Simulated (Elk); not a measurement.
# AgRh (P-6m2) in Elk: equation of state, part 2 of 2

Elk 11.2.3 (patched build). Earlier steps stand in the parts before.

## 4. Equation of state, PBE, 15.74 Å³/atom (volume scaled by 0.98)

Contents of elk.in:

```
tasks
  0

xctype
  20

rgkmax
  10.0

gmaxvr
  20.0

lmaxapw
  10

lmaxo
  10

nrmtscf
  1.5

nxlo
  2

lorbcnd
  .true.

nempty
  8

epspot
  1e-06

epsengy
  1e-05

maxscl
  120

stype
  3

swidth
  0.001837466

tforce
  .true.

sppath
  './'

avec
  5.21365253408 0.00000000000 0.00000000000
  -2.60682626704 4.51515554104 0.00000000000
  0.00000000000 0.00000000000 9.02595280464

atoms
  2
  'Ag.in'
  1
  0.0000000000 0.0000000000 0.5000000000   0.000 0.000 0.000
  'Rh.in'
  1
  0.6666666667 0.3333333333 0.0000000000   0.000 0.000 0.000

ngridk
  11 11 6
```

Contents of Ag.in:

```
 'Ag'                                       : spsymb
 'silver'                                   : spname
  -47.0000                                  : spzn
   196631.6998                              : spmass
  0.291730E-06    2.4600    45.2731    600    : rminsp, rmt, rmaxsp, nrmt
  15                                        : nstsp
   1   0   1   2.00000  T                   : nsp, lsp, ksp, occsp, spcore
   2   0   1   2.00000  T
   2   1   1   2.00000  T
   2   1   2   4.00000  T
   3   0   1   2.00000  T
   3   1   1   2.00000  T
   3   1   2   4.00000  T
   3   2   2   4.00000  T
   3   2   3   6.00000  T
   4   0   1   2.00000  F
   4   1   1   2.00000  F
   4   1   2   4.00000  F
   4   2   2   4.00000  F
   4   2   3   6.00000  F
   5   0   1   1.00000  F
   1                                        : apword
    0.1500   0  F                           : apwe0, apwdm, apwve
   0                                        : nlx
   6                                        : nlorb
   0   2                                    : lorbl, lorbord
    0.1500   0  F                           : lorbe0, lorbdm, lorbve
    0.1500   1  F
   1   2                                    : lorbl, lorbord
    0.1500   0  F                           : lorbe0, lorbdm, lorbve
    0.1500   1  F
   2   2                                    : lorbl, lorbord
    0.1500   0  F                           : lorbe0, lorbdm, lorbve
    0.1500   1  F
   0   2                                    : lorbl, lorbord
    0.1500   0  F                           : lorbe0, lorbdm, lorbve
   -3.4920   0  T
   1   2                                    : lorbl, lorbord
    0.1500   0  F                           : lorbe0, lorbdm, lorbve
   -2.0961   0  T
   2   2                                    : lorbl, lorbord
    0.1500   0  F                           : lorbe0, lorbdm, lorbve
   -0.2735   0  T
```

Contents of Rh.in:

```
 'Rh'                                       : spsymb
 'rhodium'                                  : spname
  -45.0000                                  : spzn
   187585.2511                              : spmass
  0.298142E-06    2.4600    45.1320    600    : rminsp, rmt, rmaxsp, nrmt
  15                                        : nstsp
   1   0   1   2.00000  T                   : nsp, lsp, ksp, occsp, spcore
   2   0   1   2.00000  T
   2   1   1   2.00000  T
   2   1   2   4.00000  T
   3   0   1   2.00000  T
   3   1   1   2.00000  T
   3   1   2   4.00000  T
   3   2   2   4.00000  T
   3   2   3   6.00000  T
   4   0   1   2.00000  F
   4   1   1   2.00000  F
   4   1   2   4.00000  F
   4   2   2   4.00000  F
   4   2   3   4.00000  F
   5   0   1   1.00000  F
   1                                        : apword
    0.1500   0  F                           : apwe0, apwdm, apwve
   0                                        : nlx
   6                                        : nlorb
   0   2                                    : lorbl, lorbord
    0.1500   0  F                           : lorbe0, lorbdm, lorbve
    0.1500   1  F
   1   2                                    : lorbl, lorbord
    0.1500   0  F                           : lorbe0, lorbdm, lorbve
    0.1500   1  F
   2   2                                    : lorbl, lorbord
    0.1500   0  F                           : lorbe0, lorbdm, lorbve
    0.1500   1  F
   0   2                                    : lorbl, lorbord
    0.1500   0  F                           : lorbe0, lorbdm, lorbve
   -3.0301   0  T
   1   2                                    : lorbl, lorbord
    0.1500   0  F                           : lorbe0, lorbdm, lorbve
   -1.8089   0  T
   2   2                                    : lorbl, lorbord
    0.1500   0  F                           : lorbe0, lorbdm, lorbve
   -0.2190   0  T
```

Potentials or basis: APW+lo converged.

Command:

```console
> OMP_NUM_THREADS=2 elk
```

INFO.OUT:

```text
┌─────────────────────────┐
│ Elk code version 11.2.3 │
└─────────────────────────┘

All units are atomic (Hartree, Bohr, etc.)

┌─────────────────────────────────────────────────┐
│ Ground-state run starting from atomic densities │
└─────────────────────────────────────────────────┘

Lattice vectors :
   5.213652534       0.000000000       0.000000000
  -2.606826267       4.515155541       0.000000000
   0.000000000       0.000000000       9.025952805

Reciprocal lattice vectors :
   1.205140785      0.6957883566      -0.000000000
   0.000000000       1.391576713       0.000000000
   0.000000000      -0.000000000      0.6961243254

Unit cell volume      :    212.4750099
Brillouin zone volume :    1.167432413

Muffin-tin inner radius fraction :   0.1000000000E-01

Nuclei treated as point charges

Species : 1 (Ag)
 parameters loaded from : Ag.in
 name : silver
 nuclear charge    :   -47.00000000
 electronic charge :    47.00000000
 atomic mass :    196631.6998
 muffin-tin radius :    2.460000000
 number of radial points in muffin-tin :    897
 inner part over the whole radius :   0.9876961862E-02
 number on inner part of muffin-tin    :    644
 approximate nuclear radius :   0.8648227117E-04
 number of mesh points to nuclear radius :    335
 atomic positions (lattice), magnetic fields (Cartesian) :
  1 :   0.00000000  0.00000000  0.00000000    0.00000000  0.00000000  0.00000000

Species : 2 (Rh)
 parameters loaded from : Rh.in
 name : rhodium
[... 201 lines left out ...]
 valence                     :    36.00000000
 interstitial                :    2.687089383
 muffin-tins (core leakage)
  species : 1 (Ag)
   atom 1                    :    45.73477811     ( -0.1133941137E-05)
  species : 2 (Rh)
   atom 1                    :    43.57813251     ( -0.1091624075E-05)
 total in muffin-tins        :    89.31291062
 total calculated charge     :    92.00000424
 total charge                :    92.00000000
 error                       :   0.4244602323E-05

RMS change in Kohn-Sham potential (target) :   0.6074040954E-08 (  0.1000000000E-05)
Absolute change in total energy (target)   :   0.7240569175E-05 (  0.1000000000E-04)

Convergence targets achieved

┌──────────────────┐
│ Loop number : 20 │
└──────────────────┘

Energies :
 Fermi                       :     0.34287844409268
 sum of occupied eigenvalues :     -6033.4067323074
 electron kinetic            :      10550.997145539
 core electron kinetic       :      10204.117843334
 Coulomb                     :     -20365.105629549
 Coulomb potential           :     -16208.157751354
 nuclear-nuclear             :     -1289.9405861969
 electron-nuclear            :     -21979.144810739
 Madelung                    :     -12261.026753872
 xc potential                :     -376.24612649217
 exchange                    :     -283.52611175607
 correlation                 :     -4.9240881792450
 electron entropic           :    -0.93157539708306E-03
 total energy                :     -10102.559615521
[... 9 lines left out ...]
Charges :
 core                        :    56.00000000
 valence                     :    36.00000000
 interstitial                :    2.687089401
 muffin-tins (core leakage)
  species : 1 (Ag)
   atom 1                    :    45.73477810     ( -0.1133941385E-05)
  species : 2 (Rh)
   atom 1                    :    43.57813250     ( -0.1091624899E-05)
 total in muffin-tins        :    89.31291060
 total calculated charge     :    92.00000424
 total charge                :    92.00000000
 error                       :   0.4244603844E-05

┌──────────────────────────────┐
│ Self-consistent loop stopped │
└──────────────────────────────┘

Wrote STATE.OUT

Warning : forces can be off the total's slope at a low rgkmax or by a GGA

Forces :
 species :    1 (Ag)
  atom :    1
   Hellmann-Feynman          :    -0.00000000    0.00000000    0.00000000
   IBS                       :     0.00000000    0.00000000    0.00000000
   total force               :    -0.00000000    0.00000000    0.00000000
   total magnitude           :     0.00000000
 species :    2 (Rh)
  atom :    1
   Hellmann-Feynman          :     0.00000000    0.00000000    0.00000000
   IBS                       :    -0.00000000   -0.00000000    0.00000000
   total force               :     0.00000000   -0.00000000    0.00000000
   total magnitude           :     0.00000000
```

Wall time 5 min (2 threads of Arm Neoverse V1, shared host); peak memory 0.22 GiB.

What came out:

| Quantity | Value |
| --- | --- |
| Free energy | -274904.6518 eV |
| Band gap on the k mesh | none (metal or under the smearing width) |
| Density of states at the Fermi level | 3.03 states/eV per cell |

## 5. Equation of state, PBE, 16.39 Å³/atom (volume scaled by 1.02)

Changes to elk.in since step 4:

```diff
@@ -52,5 +52,5 @@
 avec
-  5.21365253408 0.00000000000 0.00000000000
-  -2.60682626704 4.51515554104 0.00000000000
-  0.00000000000 0.00000000000 9.02595280464
+  5.28364279884 0.00000000000 0.00000000000
+  -2.64182139952 4.57576888840 0.00000000000
+  0.00000000000 0.00000000000 9.14712099212
```

Ag.in is that of step 4.

Rh.in is that of step 4.

Command:

```console
> OMP_NUM_THREADS=2 elk
```

Wall time 5 min (2 threads of Arm Neoverse V1, shared host); peak memory 0.23 GiB.

The run converged. Its results:

| Item | Value |
| --- | --- |
| Free energy | -274904.6332 eV |
| Band gap on the k mesh | none (metal or under the smearing width) |
| Density of states at the Fermi level | 3.20 states/eV per cell |

## 6. Equation of state, PBE, 16.71 Å³/atom (volume scaled by 1.04)

Changes to elk.in since step 5:

```diff
@@ -52,5 +52,5 @@
 avec
-  5.28364279884 0.00000000000 0.00000000000
-  -2.64182139952 4.57576888840 0.00000000000
-  0.00000000000 0.00000000000 9.14712099212
+  5.31795312916 0.00000000000 0.00000000000
+  -2.65897656458 4.60548250602 0.00000000000
+  0.00000000000 0.00000000000 9.20651954604
```

Ag.in is that of step 5.

Rh.in is that of step 5.

Potentials or basis: APW+lo converged.

Command:

```console
> OMP_NUM_THREADS=2 elk
```

Run time: 5.2 min. Hardware: 2 threads of Arm Neoverse V1, shared host; peak memory 0.23 GiB.

The run converged. Its results:

```yaml
Free_energy: -274904.6078 eV
Band_gap_on_the_k_mesh: none (metal or under the smearing width)
Density_of_states_at_the_Fermi_level: 3.29 states/eV per cell
```

## 7. Equation of state, PBE, 17.03 Å³/atom (volume scaled by 1.06)

Changes to elk.in since step 6:

```diff
@@ -52,5 +52,5 @@
 avec
-  5.31795312916 0.00000000000 0.00000000000
-  -2.65897656458 4.60548250602 0.00000000000
-  0.00000000000 0.00000000000 9.20651954604
+  5.35182635523 0.00000000000 0.00000000000
+  -2.67591317771 4.63481758032 0.00000000000
+  0.00000000000 0.00000000000 9.26516137899
```

Ag.in is that of step 6.

Rh.in is that of step 6.

Command:

```console
> OMP_NUM_THREADS=2 elk
```

It took 5.3 min on 2 threads of Arm Neoverse V1, shared host; peak memory 0.23 GiB.

It converged, with:

```yaml
Free_energy: -274904.5735 eV
Band_gap_on_the_k_mesh: none (metal or under the smearing width)
Density_of_states_at_the_Fermi_level: 3.39 states/eV per cell
```

## 8. Equation of state, PBE

Potentials or basis: APW+lo converged.

No new run: the results of the series are fitted here.

Results:

| Property | Result |
| --- | --- |
| Equilibrium volume | 15.81 Å³/atom |
| Bulk modulus at fixed shape and positions | 158 GPa |
| Pressure derivative of the bulk modulus | 5.4 |

Energy against volume, from the lowest point:
| volume (Å³/atom) | energy (meV/atom) |
| --- | --- |
| 15.100 | 17.33 |
| 15.421 | 4.85 |
| 15.743 | 0.00 |
| 16.064 | 1.71 |
| 16.385 | 9.29 |
| 16.707 | 22.01 |
| 17.028 | 39.15 |

Caveat: the cell was scaled at fixed shape and fractional positions, which overstates the stiffness of a crystal with free parameters, most of all of layers and chains.
